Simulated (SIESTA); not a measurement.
MgZnO2 under changes of volume

One of the cells (10.119 Å³/atom); the others are scaled copies at fixed shape and fractional positions:

```xyz
4
Lattice="1.5319 0.8844 4.9792 -1.5319 0.8844 4.9792 0.0000 -1.7689 4.9792" Properties=species:S:1:pos:R:3 pbc="T T T"
Zn    0.0000    0.0000    7.4688
Mg    0.0000    0.0000    0.0000
O     0.0000    0.0000   11.1598
O     0.0000    0.0000    3.7779
```

The cell comes from a database or a generator and needn't be the stable form of this composition.

```yaml
Program: SIESTA 5.4.2
Functional: PBE
Potentials_or_basis: PseudoDojo 0.4 standard (PBE files)
Basis: DZP (energy shift 0.003 Ry; two zetas on semicore shells)
Grid_cutoff: 800 Ry
Energy_shift: 0.003 Ry
k_mesh: 10 × 10 × 10
Occupations: fermi-dirac, width 0.05 eV
Spin: no spin polarisation
```

```tsv
volume (Å³/atom)	energy over the lowest point (meV/atom)	pressure (GPa)	gap on the mesh (eV)	largest force (eV/Å)
9.326	?	?	?	?
9.524	11.15	8.3	2.69	0.107
9.722	2.94	4.8	2.56	0.112
10.119	0.00	-2.2	2.31	0.155
10.318	4.36	-4.8	2.19	0.168
10.516	11.79	-7.2	2.08	0.167
```

What does the run at 9.326 Å³/atom give?

Energy over the lowest point 23.95 meV/atom; pressure 12.5 GPa; gap on the mesh 2.83 eV; largest force 0.095 eV/Å.

Worked out: A Birch-Murnaghan fit of order 3 (a polynomial in V^(-2/3)) to the other rows has its minimum at 9.99 Å³/atom with B0 = V·E''(V) = 161 GPa and B' = 5.5 at fixed shape and positions, which overstates the stiffness. It gives 24.74 meV/atom at 9.326 Å³/atom, against the run's 23.95, and -dE/dV = 13.3 GPa, against 12.5. A straight line through the other rows of the gap, of slope -6.18 eV per unit of ln V, extrapolates to 2.82 eV, against the run's 2.83.

Energies are extrapolated to zero smearing.

Caveats: short orbitals over semicore shells can move pressures by several GPa; the valence orbitals were made in a potential fitted to the semicore shell under them, which widens gaps by tenths of an eV or more; the basis of atomic orbitals isn't converged, which shifts pressures, moduli and gaps.

A mesh can miss the band edges.

Run times: 6 timed runs behind this (PBE single point; inputs of 4 atoms) needed 2.8 to 3.3 min of wall time each (median 3 min), on one thread of Arm Neoverse V1. Launch command of the longest: `siesta < MgZnO2.fdf > MgZnO2.out 2>&1`. The hosts were shared, so the times are rough.
